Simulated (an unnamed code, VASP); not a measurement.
# LiBr: VASP beside the unnamed code

```
Li Br
1.0
     4.18947    0.00000    0.00000
    -2.09473    3.62819    0.00000
     0.00000    0.00000    6.74986
Li Br
2 2
Direct
  0.66667 0.33333 0.87708
  0.33333 0.66667 0.37708
  0.66667 0.33333 0.49792
  0.33333 0.66667 0.99792
```

The cell comes from a database or a generator and needn't be the stable form of this composition.

Alike in both runs: functional PBE; k mesh 5 × 5 × 3; no spin polarisation.

The unnamed code relaxed the structure, and its values are those at the end. VASP's run is a single point on that final structure, the one shown.

```csv
,VASP,unnamed code
version,VASP 6.6.1,unnamed code
potentials or method,"VASP PAW PBE potentials, release 64 (Li_sv, Br)","plane waves, PAW"
plane-wave cutoff (eV),520,450
occupations,"methfessel-paxton of order 1, width 0.02 eV","cold, width 0.02 eV"
valence electrons in the cell,20,20
```

|  | VASP | unnamed code | unnamed code less VASP |
| --- | --- | --- | --- |
| gap on the k mesh at the Fermi level (eV) | 4.92 | 4.92 | -0.005 |

 Expect the measured gap to be larger: semilocal functionals such as PBE lack the derivative discontinuity.
